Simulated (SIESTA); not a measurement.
## HRh under changes of volume

One of the cells (8.314 Å³/atom); the others are scaled copies at fixed shape and fractional positions:

```
Rh H
1.0
     0.00000    2.02581    2.02581
     2.02581    0.00000    2.02581
     2.02581    2.02581    0.00000
Rh H
1 1
Direct
  0.00000 0.00000 0.00000
  0.50000 0.50000 0.50000
```

The cell comes from a database or a generator and needn't be the stable form of this composition.

| Quantity | Value |
| --- | --- |
| Program | SIESTA 5.4.2 |
| Functional | PBE |
| Potentials or basis | PseudoDojo 0.4 standard (PBE files) |
| Basis | DZP (energy shift 0.002 Ry) |
| Grid cutoff | 800 Ry |
| Energy shift | 0.002 Ry |
| k mesh | 11 × 11 × 11 |
| Occupations | fermi-dirac, width 0.05 eV |
| Spin | no spin polarisation |

```tsv
volume (Å³/atom)	energy over the lowest point (meV/atom)	pressure (GPa)
7.662	?	?
7.825	22.56	16.0
7.988	9.37	10.2
8.314	0.00	-0.3
8.477	2.64	-4.3
8.640	9.08	-8.1
```

Problem. What does the run at 7.662 Å³/atom give?

Solution. Energy over the lowest point 41.97 meV/atom; pressure 22.6 GPa.

Worked out: A Birch-Murnaghan fit of order 3 (a polynomial in V^(-2/3)) to the other rows has its minimum at 8.30 Å³/atom with B0 = V·E''(V) = 230 GPa and B' = 5.9. It gives 42.61 meV/atom at 7.662 Å³/atom, against the run's 41.97, and -dE/dV = 23.4 GPa, against 22.6.

Energies are extrapolated to zero smearing.

Caveats: semicore shells carry a single zeta, which can move pressures by several GPa and volumes by a few percent; the basis of atomic orbitals isn't converged, which shifts pressures, moduli and gaps.

Timing: 6 timed runs behind this (PBE single point; inputs of 2 atoms) needed 40 to 62 s of wall time each (median 45 s), on one thread of Arm Neoverse V2. Launch command of the longest: `siesta HRh.fdf > HRh.out 2>&1`. The hosts were shared with other jobs, which can slow a run.
